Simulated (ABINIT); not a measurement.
# Cu (Fm-3m) in ABINIT: a series of runs

One crystal, Cu, is run at these levels: AM05, OLYP, RPBE, rSCAN, PBEsol; tasks: band structure, equation of state.

All numbers are computed with ABINIT 10.8.3 (patched build); they aren't measurements. Logs are shortened: lines on timing, memory, paths and dates and some standing lists are left out, and cuts for length are marked. The log counts tension as positive stress, the text compression.

## (1) The crystal as given

It takes space group Fm-3m (No. 225, cubic). The conventional cell has a = 3.615 Å, b = 3.615 Å, c = 3.615 Å, α = 90.00°, β = 90.00°, γ = 90.00°. Cu (site symmetry m-3m) is surrounded by 12 Cu at 2.56 Å.

## (2) Band structure, AM05

Input file run.abi:

```
# Datasets: ground state, then fixed potential
ndtset 2

# Pseudopotentials
pp_dirpath "./"
pseudos "Cu.upf"

# Structure
acell 3*1.0
rprim
     0.0000000000     3.4156799703     3.4156799703
     3.4156799703     0.0000000000     3.4156799703
     3.4156799703     3.4156799703     0.0000000000
ntypat 1
znucl 29
natom 1
typat 1
xred
     0.0000000000     0.0000000000     0.0000000000

# Plane-wave basis
ecut 46.0

# Exchange and correlation
ixc -120135

# Bands and occupations
occopt 3
tsmear 0.05 eV

# SCF cycle
nstep 100

# Output
iomode 3
prtwf 0
prteig 0
prtebands 0
enunit 2
prtden1 1
prtvha1 1
prtvclmb1 1
prtpot1 1
prtelf1 1

# Dataset 1
kptopt1 1
ngkpt1 13 13 13
nshiftk1 1
shiftk1 0.0 0.0 0.0
nband1 14
tolvrs1 1.0e-10

# Dataset 2: bands along G-X-W-K-G-L-U-W-L-K
iscf2 -2
getden2 1
nband2 18
nbdbuf2 2
tolwfr2 1.0e-12
kptopt2 -9
ndivsm2 6
prteig2 1
prtvol2 -3
kptbounds2
     0.0000000000     0.0000000000     0.0000000000
     0.5000000000     0.0000000000     0.5000000000
     0.5000000000     0.2500000000     0.7500000000
     0.3750000000     0.3750000000     0.7500000000
     0.0000000000     0.0000000000     0.0000000000
     0.5000000000     0.5000000000     0.5000000000
     0.6250000000     0.2500000000     0.6250000000
     0.5000000000     0.2500000000     0.7500000000
     0.5000000000     0.5000000000     0.5000000000
     0.3750000000     0.3750000000     0.7500000000
```

Potentials or basis: PseudoDojo NC SR PBEsol v0.4.1 standard.

Command:

```console
$ abinit run.abi > log 2>&1
```

run.abo:

```text
.Version 10.8.3 of ABINIT
 DATASET    1 : space group Fm -3 m (#225); Bravais cF (face-center cubic)
================================================================================
 Values of the parameters that define the memory need for DATASET  1.
     intxc =       0    ionmov =       0      iscf =       7    lmnmax =       6
     lnmax =       6     mgfft =      30  mpssoang =       3    mqgrid =    3001
     natom =       1  nloc_mem =       1    nspden =       1   nspinor =       1
    nsppol =       1      nsym =      48    n1xccc =    2501    ntypat =       1
    occopt =       3   xclevel =       2
       mpw =        1219          nfft =       27000          nkpt =          84
================================================================================
================================================================================

 DATASET    2 : space group Fm -3 m (#225); Bravais cF (face-center cubic)
================================================================================
 Values of the parameters that define the memory need for DATASET  2.
     intxc =       0    ionmov =       0      iscf =      -2    lmnmax =       6
     lnmax =       6     mgfft =      30  mpssoang =       3    mqgrid =    3001
     natom =       1  nloc_mem =       1    nspden =       1   nspinor =       1
    nsppol =       1      nsym =      48    n1xccc =    2501    ntypat =       1
    occopt =       3   xclevel =       2
       mpw =        1239          nfft =       27000          nkpt =         103
================================================================================
================================================================================

--------------------------------------------------------------------------------
------------- Echo of variables that govern the present computation ------------
--------------------------------------------------------------------------------
 -outvars: echo values of preprocessed input variables --------
            acell      1.0000000000E+00  1.0000000000E+00  1.0000000000E+00 Bohr
              amu      6.35460000E+01
             ecut      4.60000000E+01 Hartree
           enunit           2
           getden1          0
           getden2          1
             iscf1          7
             iscf2         -2
              ixc     -120135
           jdtset        1    2
           kptopt1          1
           kptopt2         -9
         kptrlatt       13    0    0      0   13    0      0    0   13
          kptrlen1     6.27965122E+01
          kptrlen2     3.00000000E+01
            natom           1
            nband1         14
            nband2         18
           nbdbuf1          0
           nbdbuf2          2
           ndtset           2
           ndivsm1          0
           ndivsm2          6
            ngfft          30      30      30
             nkpt1         84
             nkpt2        103
            nstep         100
             nsym          48
           ntypat           1
           occopt           3
        prtebands           0
           prteig1          0
           prteig2          1
           prtelf1          1
           prtelf2          0
           prtpot1          1
           prtpot2          0
         prtvclmb1          1
         prtvclmb2          0
           prtvha1          1
           prtvha2          0
           prtvol1          0
           prtvol2         -3
            prtwf           0
            rprim      0.0000000000E+00  3.4156799703E+00  3.4156799703E+00
                       3.4156799703E+00  0.0000000000E+00  3.4156799703E+00
                       3.4156799703E+00  3.4156799703E+00  0.0000000000E+00
           shiftk1     0.00000000E+00  0.00000000E+00  0.00000000E+00
           shiftk2     5.00000000E-01  5.00000000E-01  5.00000000E-01
          spgroup         225
           tolvrs1     1.00000000E-10
           tolvrs2     0.00000000E+00
           tolwfr1     0.00000000E+00
           tolwfr2     1.00000000E-12
           tsmear      1.83746611E-03 Hartree
            typat      1
            znucl       29.00000

[... 906 lines left out ...]
  4.90E-13  2.86E-05
 -3.7631E+00 -2.2050E+00 -2.2044E+00 -2.2031E+00  2.0727E-01  2.1457E-01
  2.5587E-01  2.8553E-01  3.0163E-01  5.1929E-01  5.4693E-01  6.6640E-01
  9.3150E-01  1.0729E+00  1.4679E+00  1.6622E+00  1.6990E+00  1.8250E+00
 Non-SCF case, kpt  103 (  0.37500  0.37500  0.75000), residuals and eigenvalues=
  7.64E-13  5.65E-13  2.93E-13  8.30E-13  3.81E-13  7.12E-13  3.83E-13  2.97E-13
  8.80E-13  3.31E-13  2.52E-13  9.48E-13  4.01E-13  8.02E-14  2.94E-13  5.64E-13
  8.70E-12  3.54E-05
 -3.7631E+00 -2.2051E+00 -2.2043E+00 -2.2032E+00  2.0402E-01  2.1242E-01
  2.6105E-01  2.8875E-01  3.0263E-01  5.1806E-01  5.6970E-01  6.4727E-01
  9.1501E-01  1.0672E+00  1.4196E+00  1.6936E+00  1.7370E+00  1.8457E+00

--- !ResultsGS
iteration_state: {dtset: 2, }
comment   : Summary of ground state results
lattice_vectors:
- [  0.0000000,   3.4156800,   3.4156800, ]
- [  3.4156800,   0.0000000,   3.4156800, ]
- [  3.4156800,   3.4156800,   0.0000000, ]
lattice_lengths: [   4.83050,    4.83050,    4.83050, ]
lattice_angles: [ 60.000,  60.000,  60.000, ] # degrees, (23, 13, 12)
lattice_volume:   7.9700586E+01
convergence: {deltae:  0.000E+00, res2:  0.000E+00, residm:  9.975E-13, diffor:  0.000E+00, }
etotal    :  -1.89358212E+02
entropy   :   0.00000000E+00
fermie    :   3.67722617E-01
cartesian_stress_tensor: null
pressure_GPa: null
xred      :
- [  0.0000E+00,   0.0000E+00,   0.0000E+00, Cu]
cartesian_forces: null
force_length_stats: {min: null, max: null, mean: null, }
...

 Integrated electronic density in atomic spheres:
 ------------------------------------------------
 Atom  Sphere_radius  Integrated_density
    1        2.00000         17.34102224
================================================================================

 ----iterations are completed or convergence reached----

 Mean square residual over all n,k,spin=   40.090E-14; max=  99.746E-14
 reduced coordinates (array xred) for    1 atoms
       0.000000000000      0.000000000000      0.000000000000

 cartesian coordinates (angstrom) at end:
    1      0.00000000000000     0.00000000000000     0.00000000000000
 length scales=  1.000000000000  1.000000000000  1.000000000000 bohr
              =  0.529177210544  0.529177210544  0.529177210544 angstroms
 Eigenvalues (hartree) for nkpt= 103  k points:
 kpt#   1, nband= 18, wtk=  1.00000, kpt=  0.0000  0.0000  0.0000 (reduced coord)
  -3.76376   -2.20195   -2.20195   -2.20195    0.01281    0.25224    0.25224    0.25224
   0.28384    0.28384    1.18993    1.28614    1.28614    1.28614    1.37574    1.37574
   1.37574    1.51202
 kpt#   2, nband= 18, wtk=  1.00000, kpt=  0.0294  0.0000  0.0294 (reduced coord)
  -3.76375   -2.20198   -2.20196   -2.20196    0.01436    0.25176    0.25261    0.25261
   0.28341    0.28401    1.18417    1.26708    1.26708    1.27914    1.38481    1.39559
   1.39559    1.51767
 kpt#   3, nband= 18, wtk=  1.00000, kpt=  0.0588  0.0000  0.0588 (reduced coord)
  -3.76374   -2.20208   -2.20200   -2.20200    0.01899    0.25036    0.25373    0.25373
   0.28214    0.28452    1.16955    1.23030    1.23030    1.26094    1.40933    1.43470
   1.43470    1.51849
 kpt#   4, nband= 18, wtk=  1.00000, kpt=  0.0882  0.0000  0.0882 (reduced coord)
  -3.76371   -2.20224   -2.20207   -2.20207    0.02665    0.24807    0.25558    0.25558
   0.28010    0.28536    1.15072    1.19012    1.19012    1.23659    1.44461    1.47379
   1.47862    1.47862
 kpt#   5, nband= 18, wtk=  1.00000, kpt=  0.1176  0.0000  0.1176 (reduced coord)
[... 380 lines left out ...]
  -3.76312   -2.20523   -2.20399   -2.20296    0.20754    0.22231    0.24923    0.27569
   0.30174    0.46951    0.52582    0.75850    0.97509    1.08819    1.55712    1.56940
   1.61680    1.82904
 kpt# 101, nband= 18, wtk=  1.00000, kpt=  0.4000  0.4000  0.7000 (reduced coord)
  -3.76310   -2.20509   -2.20424   -2.20304    0.20905    0.21764    0.25139    0.28098
   0.30143    0.49671    0.53538    0.70703    0.95165    1.07991    1.51723    1.61867
   1.65353    1.82105
 kpt# 102, nband= 18, wtk=  1.00000, kpt=  0.3875  0.3875  0.7250 (reduced coord)
  -3.76309   -2.20503   -2.20437   -2.20312    0.20727    0.21457    0.25587    0.28553
   0.30163    0.51929    0.54693    0.66640    0.93150    1.07289    1.46792    1.66218
   1.69903    1.82498
 kpt# 103, nband= 18, wtk=  1.00000, kpt=  0.3750  0.3750  0.7500 (reduced coord)
  -3.76308   -2.20511   -2.20432   -2.20318    0.20402    0.21242    0.26105    0.28875
   0.30263    0.51806    0.56970    0.64727    0.91501    1.06718    1.41959    1.69359
   1.73702    1.84571
 Eigenvalues (   eV  ) for nkpt= 103  k points:
 kpt#   1, nband= 18, wtk=  1.00000, kpt=  0.0000  0.0000  0.0000 (reduced coord)
-102.41712  -59.91814  -59.91814  -59.91814    0.34846    6.86381    6.86381    6.86381
   7.72372    7.72372   32.37954   34.99763   34.99763   34.99763   37.43572   37.43572
  37.43572   41.14411
 kpt#   2, nband= 18, wtk=  1.00000, kpt=  0.0294  0.0000  0.0294 (reduced coord)
-102.41696  -59.91905  -59.91850  -59.91850    0.39063    6.85086    6.87398    6.87398
   7.71198    7.72841   32.22280   34.47908   34.47908   34.80714   37.68253   37.97583
  37.97583   41.29794
 kpt#   3, nband= 18, wtk=  1.00000, kpt=  0.0588  0.0000  0.0588 (reduced coord)
-102.41648  -59.92172  -59.91955  -59.91955    0.51670    6.81254    6.90437    6.90437
   7.67739    7.74232   31.82510   33.47826   33.47826   34.31200   38.34983   39.04009
  39.04009   41.32014
 kpt#   4, nband= 18, wtk=  1.00000, kpt=  0.0882  0.0000  0.0882 (reduced coord)
-102.41570  -59.92608  -59.92127  -59.92127    0.72531    6.75038    6.95465    6.95465
   7.62192    7.76501   31.31262   32.38486   32.38486   33.64926   39.30973   40.10374
  40.23528   40.23528
 kpt#   5, nband= 18, wtk=  1.00000, kpt=  0.1176  0.0000  0.1176 (reduced coord)
[... 381 lines left out ...]
   8.21067   12.77596   14.30824   20.63985   26.53365   29.61119   42.37136   42.70567
  43.99543   49.77082
 kpt# 101, nband= 18, wtk=  1.00000, kpt=  0.4000  0.4000  0.7000 (reduced coord)
-102.39925  -60.00356  -59.98050  -59.94785    5.68865    5.92236    6.84078    7.64573
   8.20234   13.51611   14.56836   19.23924   25.89568   29.38589   41.28606   44.04637
  44.99496   49.55341
 kpt# 102, nband= 18, wtk=  1.00000, kpt=  0.3875  0.3875  0.7250 (reduced coord)
-102.39884  -60.00204  -59.98400  -59.94992    5.64016    5.83885    6.96254    7.76971
   8.20777   14.13049   14.88267   18.13354   25.34745   29.19483   39.94420   45.23009
  46.23304   49.66032
 kpt# 103, nband= 18, wtk=  1.00000, kpt=  0.3750  0.3750  0.7500 (reduced coord)
-102.39859  -60.00418  -59.98253  -59.95163    5.55169    5.78033    7.10364    7.85738
   8.23510   14.09717   15.50223   17.61311   24.89861   29.03946   38.62888   46.08483
  47.26673   50.22436

== END DATASET(S) ==============================================================
================================================================================

 -outvars: echo values of variables after computation  --------
            acell      1.0000000000E+00  1.0000000000E+00  1.0000000000E+00 Bohr
           etotal1    -1.8935821177E+02
            fcart1    -0.0000000000E+00 -0.0000000000E+00 -0.0000000000E+00
            rprim      0.0000000000E+00  3.4156799703E+00  3.4156799703E+00
                       3.4156799703E+00  0.0000000000E+00  3.4156799703E+00
                       3.4156799703E+00  3.4156799703E+00  0.0000000000E+00
           strten1     2.5770403913E-04  2.5770403913E-04  2.5770403913E-04
                       0.0000000000E+00  0.0000000000E+00  0.0000000000E+00
 Calculation completed.
```

Run time: 63 s. Hardware: 1 thread of Arm Neoverse V1, shared host; peak memory 0.09 GiB.

What came out:

```yaml
Free_energy: -5152.6994 eV
Pressure: -7.6 GPa
Band_gap_on_the_k_mesh: none (metal or under the smearing width)
Valence_electrons_inside_the_program's_atomic_spheres: Cu 17.34 (radii [1.0584] Å)
```

Levels at the corners of the path, in eV from the Fermi level:
```tsv
point	band 5	band 6	band 7	band 8	band 9	band 10	band 11	band 12	band 13	band 14
Γ	-9.66	-3.14	-3.14	-3.14	-2.28	-2.28	22.37	24.99	24.99	24.99
X	-5.05	-4.58	-1.72	-1.57	-1.57	1.20	6.91	12.80	12.80	17.36
W	-4.29	-3.68	-3.68	-2.33	-1.57	5.96	5.96	8.09	8.53	27.99
K	-4.45	-4.23	-2.90	-2.15	-1.77	4.09	5.50	7.61	14.89	19.03
Γ	-9.66	-3.14	-3.14	-3.14	-2.28	-2.28	22.37	24.99	24.99	24.99
L	-5.28	-3.17	-3.17	-1.71	-1.71	-1.31	3.57	20.83	21.81	21.81
U	-4.45	-4.23	-2.90	-2.15	-1.77	4.09	5.50	7.61	14.89	19.03
W	-4.29	-3.68	-3.68	-2.33	-1.57	5.96	5.96	8.09	8.53	27.99
L	-5.28	-3.17	-3.17	-1.71	-1.71	-1.31	3.57	20.83	21.81	21.81
K	-4.45	-4.23	-2.90	-2.15	-1.77	4.09	5.50	7.61	14.89	19.03
```

Caveat: the potentials were made for another functional, which shifts forces and pressure.

[end of part 1 of 3]
